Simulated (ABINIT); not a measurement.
# HgS (Fm-3m) in ABINIT: further runs, part 3 of 3

ABINIT 10.8.3 (patched build). The steps go on from the part before.

## 6. Equation of state, PBEsol

The input, run.abi:

```
# Datasets: one volume each
ndtset 7
getwfk -1
scalecart1 3*0.9795861087
scalecart2 3*0.9864848297
scalecart3 3*0.9932883884
scalecart4 3*1.0000000000
scalecart5 3*1.0066227096
scalecart6 3*1.0131594038
scalecart7 3*1.0196128224

# Pseudopotentials
pp_dirpath "./"
pseudos "Hg.GGA_PBE-JTH.xml, S.GGA_PBE-JTH.xml"

# Structure
acell 3*1.0
rprim
     0.0000000000     5.2737815282     5.2737815282
     5.2737815282     0.0000000000     5.2737815282
     5.2737815282     5.2737815282     0.0000000000
ntypat 2
znucl 80 16
natom 2
typat 1 2
xred
     0.0000000000     0.0000000000     0.0000000000
     0.5000000000     0.5000000000     0.5000000000

# Plane-wave basis
ecut 16.0
pawecutdg 32.0

# k points
kptopt 1
ngkpt 8 8 8
nshiftk 1
shiftk 0.0 0.0 0.0

# Exchange and correlation
ixc -116133

# Bands and occupations
nband 13
occopt 3
tsmear 0.05 eV

# SCF cycle
nstep 100
tolvrs 1.0e-9

# Output
iomode 3
prtwf 1
prtden 0
prteig 0
prtebands 0
enunit 2
```

Potentials or basis: JTH PAW PBE v2.0.

On the command line:

```console
$ abinit run.abi > log 2>&1
```

run.abo:

```text
.Version 10.8.3 of ABINIT
 DATASET    1 : space group Fm -3 m (#225); Bravais cF (face-center cubic)
================================================================================
 Values of the parameters that define the memory need for DATASET  1.
     intxc =       0    ionmov =       0      iscf =      17    lmnmax =      18
     lnmax =       6     mgfft =      30  mpssoang =       3    mqgrid =    3001
     natom =       2  nloc_mem =       2    nspden =       1   nspinor =       1
    nsppol =       1      nsym =      48    n1xccc =       1    ntypat =       2
    occopt =       3   xclevel =       2
       mpw =         861          nfft =       27000          nkpt =          29
 PAW method is used; the additional fine FFT grid is defined by:
   mgfftf=        40    nfftf =     64000
================================================================================
================================================================================
[... 71 lines left out ...]
 DATASET    7 : space group Fm -3 m (#225); Bravais cF (face-center cubic)
================================================================================
 Values of the parameters that define the memory need for DATASET  7.
     intxc =       0    ionmov =       0      iscf =      17    lmnmax =      18
     lnmax =       6     mgfft =      30  mpssoang =       3    mqgrid =    3001
     natom =       2  nloc_mem =       2    nspden =       1   nspinor =       1
    nsppol =       1      nsym =      48    n1xccc =       1    ntypat =       2
    occopt =       3   xclevel =       2
       mpw =         960          nfft =       27000          nkpt =          29
 PAW method is used; the additional fine FFT grid is defined by:
   mgfftf=        40    nfftf =     64000
================================================================================
================================================================================

--------------------------------------------------------------------------------
------------- Echo of variables that govern the present computation ------------
--------------------------------------------------------------------------------
 -outvars: echo values of preprocessed input variables --------
            acell      1.0000000000E+00  1.0000000000E+00  1.0000000000E+00 Bohr
              amu      2.00590000E+02  3.20660000E+01
             ecut      1.60000000E+01 Hartree
           enunit           2
           getwfk          -1
              ixc     -116133
           jdtset        1    2    3    4    5    6    7
         kptrlatt        8    0    0      0    8    0      0    0    8
          kptrlen1     5.84480111E+01
          kptrlen2     5.88596304E+01
          kptrlen3     5.92655717E+01
          kptrlen4     5.96660269E+01
          kptrlen5     6.00611777E+01
          kptrlen6     6.04511962E+01
          kptrlen7     6.08362461E+01
            natom           2
            nband          13
           ndtset           7
            ngfft          30      30      30
          ngfftdg          40      40      40
             nkpt          29
            nstep         100
             nsym          48
           ntypat           2
           occopt           3
        pawecutdg      3.20000000E+01 Hartree
         pawxcdev           0
           prtden           0
        prtebands           0
           prteig           0
            rprim1     0.0000000000E+00  5.1661231253E+00  5.1661231253E+00
                       5.1661231253E+00  0.0000000000E+00  5.1661231253E+00
                       5.1661231253E+00  5.1661231253E+00  0.0000000000E+00
            rprim2     0.0000000000E+00  5.2025054727E+00  5.2025054727E+00
                       5.2025054727E+00  0.0000000000E+00  5.2025054727E+00
                       5.2025054727E+00  5.2025054727E+00  0.0000000000E+00
[... 31 lines left out ...]
                       2.8274898016E+00  2.8274898016E+00  2.8274898016E+00
           xangst7     0.0000000000E+00  0.0000000000E+00  0.0000000000E+00
                       2.8454997764E+00  2.8454997764E+00  2.8454997764E+00
            xcart1     0.0000000000E+00  0.0000000000E+00  0.0000000000E+00
                       5.1661231253E+00  5.1661231253E+00  5.1661231253E+00
            xcart2     0.0000000000E+00  0.0000000000E+00  0.0000000000E+00
                       5.2025054727E+00  5.2025054727E+00  5.2025054727E+00
            xcart3     0.0000000000E+00  0.0000000000E+00  0.0000000000E+00
                       5.2383859549E+00  5.2383859549E+00  5.2383859549E+00
            xcart4     0.0000000000E+00  0.0000000000E+00  0.0000000000E+00
                       5.2737815282E+00  5.2737815282E+00  5.2737815282E+00
            xcart5     0.0000000000E+00  0.0000000000E+00  0.0000000000E+00
                       5.3087082518E+00  5.3087082518E+00  5.3087082518E+00
            xcart6     0.0000000000E+00  0.0000000000E+00  0.0000000000E+00
                       5.3431813489E+00  5.3431813489E+00  5.3431813489E+00
            xcart7     0.0000000000E+00  0.0000000000E+00  0.0000000000E+00
                       5.3772152687E+00  5.3772152687E+00  5.3772152687E+00
             xred      0.0000000000E+00  0.0000000000E+00  0.0000000000E+00
                       5.0000000000E-01  5.0000000000E-01  5.0000000000E-01
            znucl       80.00000   16.00000

================================================================================

 chkinp: Checking input parameters for consistency, jdtset=   1.

 chkinp: Checking input parameters for consistency, jdtset=   2.
[... 42 lines left out ...]
 getcut: wavevector=  0.0000  0.0000  0.0000  ngfft=  40  40  40
         ecut(hartree)=     32.000   => boxcut(ratio)=   2.15001

--- Pseudopotential description ------------------------------------------------
- pspini: atom type   1  psp file is ./Hg.GGA_PBE-JTH.xml
 Pseudopotential format is: paw10
 basis_size (lnmax)=  6 (lmn_size= 18), orbitals=   0   0   1   1   2   2
 Spheres core radius: rc_sph= 2.40020299
 Shapefunction is SIN type: shapef(r)=[sin(pi*r/rshp)/(pi*r/rshp)]**2
 Radius for shape functions =  2.25617906
 Compensation charge density is not taken into account in XC energy/potential

- pspini: atom type   2  psp file is ./S.GGA_PBE-JTH.xml
 Pseudopotential format is: paw10
 basis_size (lnmax)=  4 (lmn_size=  8), orbitals=   0   0   1   1
 Spheres core radius: rc_sph= 1.90380259
 Shapefunction is SIN type: shapef(r)=[sin(pi*r/rshp)/(pi*r/rshp)]**2
 Radius for shape functions =  1.40128485
 Compensation charge density is not taken into account in XC energy/potential

   8.28133943E+02                                ecore*ucvol(ha*bohr**3)
--------------------------------------------------------------------------------

[... 1332 lines left out ...]
-Cartesian components of stress tensor (GPa)         [Pressure= -7.5625E+00 GPa]
- sigma(1 1)=  7.56253671E+00  sigma(3 2)=  0.00000000E+00
- sigma(2 2)=  7.56253671E+00  sigma(3 1)=  0.00000000E+00
- sigma(3 3)=  7.56253671E+00  sigma(2 1)=  0.00000000E+00

== END DATASET(S) ==============================================================
================================================================================

 -outvars: echo values of variables after computation  --------
            acell      1.0000000000E+00  1.0000000000E+00  1.0000000000E+00 Bohr
           etotal1    -5.2562715173E+01
           etotal2    -5.2562484659E+01
           etotal3    -5.2561955451E+01
           etotal4    -5.2561159863E+01
           etotal5    -5.2560132793E+01
           etotal6    -5.2558903909E+01
           etotal7    -5.2557498081E+01
            fcart1    -0.0000000000E+00 -0.0000000000E+00 -0.0000000000E+00
                      -0.0000000000E+00 -0.0000000000E+00 -0.0000000000E+00
            fcart2    -0.0000000000E+00 -0.0000000000E+00 -0.0000000000E+00
                      -0.0000000000E+00 -0.0000000000E+00 -0.0000000000E+00
            fcart3    -0.0000000000E+00 -0.0000000000E+00 -0.0000000000E+00
                      -0.0000000000E+00 -0.0000000000E+00 -0.0000000000E+00
            fcart4    -0.0000000000E+00 -0.0000000000E+00 -0.0000000000E+00
                      -0.0000000000E+00 -0.0000000000E+00 -0.0000000000E+00
            fcart5    -0.0000000000E+00 -0.0000000000E+00 -0.0000000000E+00
                      -0.0000000000E+00 -0.0000000000E+00 -0.0000000000E+00
[... 38 lines left out ...]
                       0.0000000000E+00  0.0000000000E+00  0.0000000000E+00
           xangst1     0.0000000000E+00  0.0000000000E+00  0.0000000000E+00
                       2.7337946248E+00  2.7337946248E+00  2.7337946248E+00
           xangst2     0.0000000000E+00  0.0000000000E+00  0.0000000000E+00
                       2.7530473339E+00  2.7530473339E+00  2.7530473339E+00
           xangst3     0.0000000000E+00  0.0000000000E+00  0.0000000000E+00
                       2.7720344674E+00  2.7720344674E+00  2.7720344674E+00
           xangst4     0.0000000000E+00  0.0000000000E+00  0.0000000000E+00
                       2.7907649981E+00  2.7907649981E+00  2.7907649981E+00
           xangst5     0.0000000000E+00  0.0000000000E+00  0.0000000000E+00
                       2.8092474243E+00  2.8092474243E+00  2.8092474243E+00
           xangst6     0.0000000000E+00  0.0000000000E+00  0.0000000000E+00
                       2.8274898016E+00  2.8274898016E+00  2.8274898016E+00
           xangst7     0.0000000000E+00  0.0000000000E+00  0.0000000000E+00
                       2.8454997764E+00  2.8454997764E+00  2.8454997764E+00
             xred      0.0000000000E+00  0.0000000000E+00  0.0000000000E+00
                       5.0000000000E-01  5.0000000000E-01  5.0000000000E-01
 Calculation completed.
```

Wall time 2.7 min (1 thread of Arm Neoverse V1, shared host); peak memory 0.14 GiB.

What came out:

* Equilibrium volume: 20.35 Å³/atom (rough: see the caveat)
* Bulk modulus: 83 GPa (rough)

Energy against volume, from the lowest point:
```csv
volume (Å³/atom),energy (meV/atom)
20.431,0.00
20.866,3.14
21.301,10.34
21.736,21.16
22.170,35.14
22.605,51.85
23.040,70.98
```

Caveat: pressures at fixed basis lie under the slope of the energies; the minimum lies near or beyond the end of the volumes run; the PAW data sets were made with another functional, which shifts forces and pressure a little.

## 7. The runs side by side

```csv
task,level,cutoff (eV),fine-grid cutoff,gap on the mesh (eV),pressure (GPa),V0 of scaled cells (Å³/atom),B0 (GPa)
equation of state,PBE,544,1088.46 eV,-,-,21.60,67
equation of state,BLYP+D3,544,1088.46 eV,-,-,21.81,74
band structure,PW91,544,1088.46 eV,none,-0.6,-,-
band structure,WC,544,1088.46 eV,none,-4.5,-,-
equation of state,PBEsol,435,870.764 eV,-,-,-,-
```

Alike in all rows: potentials or basis JTH PAW PBE v2.0; no spin polarisation; cell as given; k mesh 8 × 8 × 8; smearing fermi-dirac 0.05 eV.

Caveats: the PAW data sets were made with another functional, which shifts forces and pressure a little (some runs); pressures at fixed basis lie under the slope of the energies (some runs); spin-orbit coupling is left out, which moves the levels of the heavy elements (some runs); the minimum lies near or beyond the end of the volumes run (some runs).

Total energies depend on the potentials used, so only differences within one code and one set of settings carry meaning.
